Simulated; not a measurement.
**SnS: response to strain**

SnS is deformed so: zz strain of -2 %. What stress and forces result, by LAPW, PAW and all-electron datasets made for the crystal?

Program: an electronic-structure code. Level of theory: DFT PBE, scalar-relativistic. These are calculated values, not measurements.

## (1) The system as given

Symmetry: Fm-3m, No. 225, cubic system. Conventional cell: a = 5.800 Å, b = 5.800 Å, c = 5.800 Å, α = 90.00°, β = 90.00°, γ = 90.00°. Around Sn (site symmetry m-3m) lie 6 S at 2.90 Å. S (site symmetry m-3m) is surrounded by 6 Sn at 2.90 Å.

As a file:

```
Sn S
1.0
     0.00000    2.90000    2.90000
     2.90000    0.00000    2.90000
     2.90000    2.90000    0.00000
Sn S
1 1
Direct
  0.50000 0.50000 0.50000
  0.00000 0.00000 0.00000
```

Atoms are numbered in the order of the input: Sn1, S2.

## (2) After the deformation

Space group Fm-3m before, I4/mmm after.

## (3) All-electron LAPW

input.yaml reads:

```yaml
crystal:
  lattice:
    - [0.0, 2.9, 2.842]
    - [2.9, 0.0, 2.842]
    - [2.9, 2.9, 0.0]
  atoms:
    - { symbol: Sn, position: [0.5, 0.5, 0.5] }
    - { symbol: S, position: [0.0, 0.0, 0.0] }
kpoints:
  mp_grid: { grid: [9, 9, 9] }
  band_path:
    path:
      - [0.0, 0.0, 0.0]
      - [0.0, 0.5, 0.5]
      - [0.25, 0.75, 0.5]
      - [0.0, 0.5, 0.0]
      - [0.0, 0.0, 0.0]
      - [0.5, 0.5, 0.0]
      - [0.3801541025, 0.6198458975, 0.0]
      - [-0.3801541025, 0.3801541025, 0.0]
      - [0.0, 0.0, 0.0]
    npoints: 5
scf:
  occupations: { method: fermi_dirac, width: 0.03 }
hamiltonian:
  xc: pbe
  pseudopotentials: { kind: all_electron, lapw: { basis_error: 0.0005 } }
output:
  forces: true
  stress: true
  eigenvalues: true
```

Command:

```sh
> dft run input.yaml --threads 1 --pin off --max-ram 3072MiB --backend cpu --events-out ev --progress --plain --runs-dir out
```

The program printed (excerpt; [...] marks lines left out):

```text
LAPW: plane waves up to 7.329 Å⁻¹, error target 5.0e-4 eV per atom; small_component_spin mean_spin; S in spheres of 1.263 Å, 14 of its electrons in bands, Dirac shells []; Sn in spheres of 1.579 Å, 22 of its electrons in bands, Dirac shells []
[...]
Pseudopotentials: kind: all_electron
Pseudopotential: Sn, LAPW, valence charge 22, Koelling and Harmon's equation, gaussian nucleus
Pseudopotential: S, LAPW, valence charge 14, Koelling and Harmon's equation, gaussian nucleus
Functional definition: PBE
[...]
Crystal: 2 atoms, lattice volume = 47.802 Å³
Basis set: ecut = 204.63527112241718 eV, 331 PW (Γ), exchange–correlation at level 2
Bands: 22, of which v1, the nominal top of the filled ones, is band 18 counted from 1 (17 counted from 0)
Symmetry: 16 space group operations
Space group: I4/mmm (ITA 139), of the structure as read, at distance tolerance 3.6e-5 Å
k-points: 75 of 729
[...]
SCF iter   1: F=—  HF=-178953.230878 eV  |F-HF|=—  |Δ(HF+E_count)|=         —  Δρ=3.08e-2  dr2=9.70e-1  ethr=2.69e-3  ⟨swp⟩=2.0  Hψ=10829  notcnv=0
[...]
the basis was enlarged: its passes take 54.1 KiB over the memory plan, 1 of 1 planned eigensolver slots
[...]
SCF iter   7: F=-178952.911109 eV  HF=-178952.911109 eV  |F-HF|=2.22e-8  |Δ(HF+E_count)|=   2.18e-7  Δρ=4.79e-6  dr2=1.02e-8  ethr=2.14e-9  ⟨swp⟩=2.6  Hψ=5019  notcnv=0
[...]
NSCF: frozen V_eff on 41 k-points
SCF converged after 7 iterations
Free energy (F): -178952.911109 eV
[...]
E sigma→0 (E₀):  -178952.911108 eV
Entropy (-TS):   -0.000001 eV (-0.000 meV/atom)
Fermi energy:    11.260387 eV
[...]
--- Forces (eV/Å), atoms counted from 1 ---
  atom   1  Sn    -0.00000000     0.00000000     0.00000000
  atom   2  S      0.00000000     0.00000000    -0.00000000
[...]
--- Stress (GPa, compression-positive) ---
        1.772025       0.000000      -0.000000
        0.000000       1.772025      -0.000000
       -0.000000      -0.000000       4.680770
  P = ⅓ Tr σ = 2.7416 GPa (27.416 kbar)
--- Band table (eV; the first three rows and the last of 75) ---
  k-point 0: bands = ["-194.8816", "-139.6607", "-139.6607", "-139.6606", "-118.6441", "-74.4356", "-74.4356", "-74.4266", "-10.6730", "-10.6694", "-10.6694", "-10.6664", "-10.6590", "-3.1895", "6.2385", "8.1891", "8.3754", "8.3754", "15.7377", "15.7377", "16.2347", "16.8271"]
[...]
```

Run time: 20 s. Hardware: 1 thread of AMD EPYC 7R43 (Zen 3), shared host; peak memory 0.4 GiB.

Read from it: pressure 2.74 GPa; gap 0.41 eV, indirect from N to S–S0.

## (4) PAW on the default files

input.yaml reads:

```yaml
crystal:
  lattice:
    - [0.0, 2.9, 2.842]
    - [2.9, 0.0, 2.842]
    - [2.9, 2.9, 0.0]
  atoms:
    - { symbol: Sn, position: [0.5, 0.5, 0.5] }
    - { symbol: S, position: [0.0, 0.0, 0.0] }
kpoints:
  mp_grid: { grid: [9, 9, 9] }
scf:
  occupations: { method: fermi_dirac, width: 0.03 }
hamiltonian:
  xc: pbe
  pseudopotentials: { kind: paw }
output:
  forces: true
  stress: true
  eigenvalues: true
  efg: { contact_densities: true }
  write_density: true
  write_potential: true
  elf: true
  volumetric_format: npy
```

Command:

```sh
> dft run input.yaml --threads 1 --pin off --max-ram 3072MiB --backend cpu --events-out ev --progress --plain --runs-dir out
```

The program printed:

```text
Sn: output.efg is read without spin–orbit coupling, which moves field gradients at and beside such atoms by some per cent and up to a factor of two; PAW files take it under magnetization.noncollinear and magnetization.spin_orbit
Engine: dft
Pseudopotentials: kind: paw
Pseudopotential: Sn, paw, valence charge 14, recommended cutoff 420 eV (normal)
Pseudopotential: S, paw, valence charge 6, recommended cutoff 420 eV (normal)
[... 1 set-up line as earlier in the session ...]
  parameter kappa = 0.804
  parameter beta = 0.06672455060314922
  exchange = pbe_x(kappa = kappa, mu = beta*pi^2/3)
  correlation = pbe_c(beta = beta)
Crystal: 2 atoms, lattice volume = 47.802 Å³
Basis set: ecut = 420 eV, 925 PW (Γ), exchange–correlation on 60×60×60 points (8 copies of the dense FFT grid, shifted against one another)
Bands: 14, of which v1, the nominal top of the filled ones, is band 10 counted from 1 (9 counted from 0)
[... 2 set-up lines as earlier in the session ...]
k-points: 75 of 729
Non-local potential: Sn, projectors of the file, l = 0: 2, l = 1: 2, l = 2: 2, l = 3: 2
Non-local potential: S, projectors of the file, l = 0: 2, l = 1: 2, l = 2: 2
PAW form: soft (Blöchl's): semilocal exchange-correlation on the pseudo side does not see the compensation charge
PAW one-centre angular grid: Sn, 590 points (default); XC on 64 Gauss nodes
PAW one-centre angular grid: S, 110 points (default); XC on 64 Gauss nodes
Initial density: superposition of atomic densities (neutral atoms: chi_scale 0, normalization atom), corrected by the library's trained network
Initial wavefunctions: pseudopotential atomic-orbital guess
Functional: x = pbe(κ = 0.804, μ = 0.2195149727645171), c = pbe(β = 0.06672455060314922)
SCF iter   1: F=—  HF=-6927.076657 eV  |F-HF|=—  |Δ(HF+E_count)|=         —  Δρ=6.12e-4  dr2=1.65e-4  ethr=1.77e-3  ⟨swp⟩=6.1  Hψ=6296  notcnv=0
preconditioner: auto → none  [insulator: Δε(μ)=0.634 eV  Ē_g=17.648 eV  σ=0.030 eV  W_gap=1.00  n_scr=14 (ndim 8)  ℏωp=24.0 eV  f_vac=0.000  D(μ)=0.00/eV (n_scr^D=0)  ε∞_Penn≈2.9]
SCF iter   2: F=—  HF=-6927.075527 eV  |F-HF|=—  |Δ(HF+E_count)|=   1.13e-3  Δρ=4.46e-4  dr2=7.99e-5  ethr=8.27e-7  ⟨swp⟩=3.0  Hψ=2592  notcnv=0
SCF iter   3: F=—  HF=-6927.075551 eV  |F-HF|=—  |Δ(HF+E_count)|=   2.37e-5  Δρ=1.58e-4  dr2=1.05e-5  ethr=4.00e-7  ⟨swp⟩=2.1  Hψ=1756  notcnv=0
SCF iter   4: F=—  HF=-6927.075564 eV  |F-HF|=—  |Δ(HF+E_count)|=   1.36e-5  Δρ=6.17e-5  dr2=1.67e-6  ethr=5.25e-8  ⟨swp⟩=3.0  Hψ=1808  notcnv=0
iter 5 did not close the SCF: its close was put off for the readings that it lacked (scf_convergence_deferred on its scf_iter line)
SCF iter   5: F=-6927.075563 eV  HF=-6927.075563 eV  |F-HF|=7.74e-8  |Δ(HF+E_count)|=   1.03e-6  Δρ=1.14e-5  dr2=6.68e-8  ethr=8.36e-9  ⟨swp⟩=2.1  Hψ=1687  notcnv=0
SCF iter   6: F=-6927.075563 eV  HF=-6927.075563 eV  |F-HF|=4.38e-9  |Δ(HF+E_count)|=   3.74e-8  Δρ=2.72e-6  dr2=3.84e-9  ethr=3.34e-10  ⟨swp⟩=6.0  Hψ=5944  notcnv=0
SCF 1 converged in 6 iterations: F = -6927.075563 eV  dr2 = 3.84e-9
SCF converged after 6 iterations
Free energy (F): -6927.075563 eV
Harris-Foulkes:  -6927.075563 eV  (|F-HF|=4.38e-9)
Internal energy: -6927.075563 eV  (E = F + TS)
E sigma→0 (E₀):  -6927.075563 eV
Entropy (-TS):   -0.000001 eV (-0.000 meV/atom)
Fermi energy:    9.239534 eV
--- Per-component energies (eV) ---
  E_band       = -95.703468
  E_kinetic    = 291.789291
  E_local      = -1041.348966  (includes V_loc(G=0)·N_el)
  E_nonlocal   = -4.306690
  E_hartree    = 598.089272
  E_xc         = -480.857640
  E_vxc        = -184.534423  (∫ρ·V_xc dr)
  E_paw        = -4732.481851  (= ΣΔE_a)
  E_vpaw       = -353.478341  (= ΣTr[D̂ρ^β])
  E_aug_tail   = 0.000001  (compensation charges beyond the density's cutoff)
  E_ewald      = -1557.958982
  E_smearing   = -0.000001  (= −TS)
  E_closure    = 0.000000  (closes the sum)
  Σ components = -6927.075563   (vs F -6927.075563, Δ=0.00e0)
--- Forces (eV/Å), atoms counted from 1 ---
  atom   1  Sn     0.00000000    -0.00000000    -0.00000000
  atom   2  S      0.00000000     0.00000000     0.00000000
  max |Σ_I F_I| component: 1.04e-28 eV/Å
--- Stress (GPa, compression-positive) ---
        1.770244       0.000000      -0.000000
        0.000000       1.770244      -0.000000
       -0.000000      -0.000000       4.681558
  P = ⅓ Tr σ = 2.7407 GPa (27.407 kbar)
--- PAW observables at the nuclei: V_zz in 10²¹ V/m², potentials from the cell's mean, atoms counted from 1 ---
  atom   1  Sn V_zz =    -2.850382   η = 0.0000   by run symmetry: allowed
            electrostatic potential = -8171.652999 V   contact ρ = 1236493.215327 e/Å³
  atom   2  S  V_zz =    -0.168874   η = 0.0000   by run symmetry: allowed
            electrostatic potential = -1635.488011 V   contact ρ = 19771.866857 e/Å³
--- Band table (eV; the first three rows and the last of 75) ---
  k-point 0: bands = ["-12.6897", "-12.6853", "-12.6853", "-12.6830", "-12.6745", "-5.2106", "4.2174", "6.1687", "6.3548", "6.3548", "13.7166", "13.7166", "14.2141", "14.8066"]
  k-point 1: bands = ["-12.6888", "-12.6851", "-12.6843", "-12.6818", "-12.6751", "-5.1073", "3.5617", "6.2501", "6.3613", "6.8531", "12.8265", "12.9590", "13.3278", "15.0614"]
  k-point 2: bands = ["-12.6883", "-12.6877", "-12.6834", "-12.6753", "-12.6740", "-4.8183", "2.4182", "6.3255", "6.3883", "7.7030", "11.5366", "11.8153", "12.0983", "15.2780"]
  k-point 74: bands = ["-12.7183", "-12.6994", "-12.6713", "-12.6571", "-12.6562", "-3.6290", "2.6376", "3.0105", "4.9416", "5.2709", "12.0582", "13.9714", "14.2561", "14.6334"]
```

Run time: 7 s. Hardware: 1 thread of AMD EPYC 7R43 (Zen 3), shared host; peak memory 0.43 GiB.

In short: pressure 2.74 GPa; gap on the k mesh 0.63 eV (an odd mesh misses the zone boundary); Vzz Sn1 -2.85 (η = 0.00), S2 -0.17 (η = 0.00) (10²¹ V/m²).

The fields are shown in the conventional cell of this run's space group, carried over from its grid by interpolation.

Density in a lattice plane of the grid's cell (edges 4.10 and 5.68 Å, at 0.000 of the third edge), which holds Sn and S.

Ten even steps from '0' (-0.02 e/Å³) to '9' (15.06 e/Å³):
```
000000000000000000
000000000000000000
000000000000000000
000000000000000000
000000000000000000
000000000000000000
000000000000000000
221000000000000012
753100000000000135
984100000000000148
753100000000000135
221000000000000012
000000000000000000
000000000000000000
000000000000000000
000000000000000000
000000000000000000
000000000000000000
000000000000000000
000000000000000000
```
Columns run along the first of these edges and rows up along the second, over one cell in 18 and 20 even steps from the bottom left corner. Atoms in the plane (fractional): Sn at (0.00, 0.50), S at (0.00, 0.00).

ELF in the same plane.

Values, 12 rows by 8 columns:
```
0.57 0.82 0.73 0.22 0.05 0.22 0.73 0.82
0.84 0.77 0.47 0.10 0.03 0.10 0.47 0.77
0.39 0.32 0.15 0.04 0.02 0.04 0.15 0.32
0.34 0.32 0.25 0.07 0.03 0.07 0.25 0.32
0.08 0.26 0.33 0.14 0.05 0.14 0.33 0.26
0.01 0.10 0.34 0.17 0.06 0.17 0.34 0.10
0.08 0.26 0.33 0.14 0.05 0.14 0.33 0.26
0.34 0.32 0.25 0.07 0.03 0.07 0.25 0.32
0.39 0.32 0.15 0.04 0.02 0.04 0.15 0.32
0.84 0.77 0.47 0.10 0.03 0.10 0.47 0.77
0.57 0.82 0.73 0.22 0.05 0.22 0.73 0.82
0.02 0.64 0.79 0.28 0.06 0.28 0.79 0.64
```
Columns run along the first of these edges and rows up along the second, over one cell in 8 and 12 even steps from the bottom left corner. Atoms in the plane (fractional): Sn at (0.00, 0.50), S at (0.00, 0.00).

Both are smooth fields of the valence electrons: close to the nuclei they are not physical.

Maxima of ELF outside the ion cores: 0.86 in the shell around S, 0.8 Å from S.

## (5) Datasets made for this crystal

Changes to input.yaml since step 4:

```diff
@@ -14,3 +14,3 @@
   xc: pbe
-  pseudopotentials: { kind: paw }
+  pseudopotentials: { kind: all_electron, datasets: crystal }
 output:
@@ -20,5 +20 @@
   efg: { contact_densities: true }
-  write_density: true
-  write_potential: true
-  elf: true
-  volumetric_format: npy
```

Command:

```sh
> dft run input.yaml --threads 1 --pin off --max-ram 3072MiB --backend cpu --events-out ev --progress --plain --runs-dir out
```

The program printed (excerpt; [...] marks lines left out):

```text
[...]
Sn: output.efg is read without spin–orbit coupling, which moves field gradients at and beside such atoms by some per cent and up to a factor of two; PAW files take it under magnetization.noncollinear and magnetization.spin_orbit
[...]
[... 1 set-up line as earlier in the session ...]
Pseudopotential: Sn, paw, valence charge 14, recommended cutoff 260 eV (normal), Koelling and Harmon's equation, gaussian nucleus
Pseudopotential: S, paw, valence charge 6, recommended cutoff 260 eV (normal), Koelling and Harmon's equation, gaussian nucleus
[... 1 set-up line as earlier in the session ...]
[...]
Crystal: 2 atoms, lattice volume = 47.802 Å³
Basis set: ecut = 260 eV, 459 PW (Γ), exchange–correlation on 48×48×48 points (8 copies of the dense FFT grid, shifted against one another)
Bands: 14, of which v1, the nominal top of the filled ones, is band 10 counted from 1 (9 counted from 0)
[... 1 set-up line as earlier in the session ...]
[...]
--- Forces (eV/Å), atoms counted from 1 ---
  atom   1  Sn    -0.00000000     0.00000000    -0.00000000
  atom   2  S      0.00000000     0.00000000     0.00000000
[...]
--- Stress (GPa, compression-positive) ---
        1.772348       0.000000      -0.000000
        0.000000       1.772348      -0.000000
       -0.000000      -0.000000       4.681298
  P = ⅓ Tr σ = 2.7420 GPa (27.420 kbar)
--- PAW observables at the nuclei: V_zz in 10²¹ V/m², potentials from the cell's mean, atoms counted from 1 ---
  atom   1  Sn V_zz =    -2.915642   η = 0.0000   by run symmetry: allowed
            electrostatic potential = -8171.591690 V   contact ρ = 1236405.271528 e/Å³
  atom   2  S  V_zz =    -0.166051   η = 0.0000   by run symmetry: allowed
            electrostatic potential = -1635.398403 V   contact ρ = 19789.969310 e/Å³
--- Band table (eV; the first three rows and the last of 75) ---
  k-point 0: bands = ["-10.6728", "-10.6694", "-10.6694", "-10.6662", "-10.6591", "-3.1895", "6.2386", "8.1891", "8.3754", "8.3754", "15.7378", "15.7378"]
[...]
```

Run time: 8.7 s. Hardware: 1 thread of AMD EPYC 7R43 (Zen 3), shared host; peak memory 0.48 GiB.

This run gives: pressure 2.74 GPa; gap on the k mesh 0.63 eV (an odd mesh misses the zone boundary); Vzz Sn1 -2.92 (η = 0.00), S2 -0.17 (η = 0.00) (10²¹ V/m²).

## (6) Side by side

Stress (GPa, compression positive):

```tsv
method	xx	yy	zz	yz	xz	xy
LAPW	1.77	1.77	4.68	0.00	0.00	0.00
PAW	1.77	1.77	4.68	0.00	0.00	0.00
crystal datasets	1.77	1.77	4.68	0.00	0.00	0.00
```

| method | pressure (GPa) | gap on the k mesh (eV) | Vzz Sn1 (10²¹ V/m²) | Vzz S2 (10²¹ V/m²) | SCF cycles, all passes |
| --- | --- | --- | --- | --- | --- |
| LAPW | 2.74 | 0.63 | – | – | 7 |
| PAW | 2.74 | 0.63 | -2.85 | -0.17 | 6 |
| crystal datasets | 2.74 | 0.63 | -2.92 | -0.17 | 7 |

## (7) What came out

| quantity | value |
| --- | --- |
| pressure | LAPW 2.74, PAW 2.74, crystal datasets 2.74 GPa |
| largest shear or deviatoric stress (LAPW) | 1.94 GPa |

What this shows: The largest part of the stress beyond the pressure is 1.94 GPa in size, in the zz component; the atoms are carried along and not relaxed. No run of the undeformed cell stands beside it, so the pressure holds what the given cell had before the change. PAW: stress within 0.01 GPa of LAPW. Crystal datasets: stress within 0.01 GPa of LAPW.
